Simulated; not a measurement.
## KBH4: field gradients at two levels of theory

Cell: a structure deposited in the COD whose atoms were relaxed with PBE, the cell held.

Space group P4_2/nmc:1 (No. 137); a = 4.6836, c = 6.5707 Å.

```csv
site,Wyckoff,site symmetry,x,y,z
K,2a,-4m2,0.0000,0.0000,0.0000
B,2b,-4m2,0.0000,0.0000,0.5000
H,8g,.m.,0.5000,0.2857,0.8922
```

One atom of each set is listed.

First run. The numbers come from a DFT calculation (PBE, plane waves and PAW, scalar-relativistic, 420 eV cutoff, Γ-centred 6×6×4 k-points, Fermi–Dirac smearing 0.02 eV).

```json
{"site": "K", "V_zz (10²¹ V/m²)": "-0.16", "η": "0.00"}
{"site": "H", "V_zz (10²¹ V/m²)": "1.75", "η": "0.00"}
```

Second run. The same atoms and settings, except that the functional is r2SCAN and the cutoff is 500 eV.

Problem. What does the second run give?

Solution. 

```
site   V_zz     η  change of V_zz
   K  -0.17  0.00           -0.01
   H   1.75  0.00            0.00
```

No V_zz moves by more than 0.02. Sites with |V_zz| of 0.02 or less aren't listed.

The lattice is static: at room temperature BH₄ may turn and average the couplings of its hydrogen.

Time and hardware: of two timed runs behind this (inputs of 12 atoms), the shorter needed 14 s of wall time and the longer 15 s, on one thread of Intel Xeon Platinum 8375C (Ice Lake). The hosts were shared, and the program was a development build.
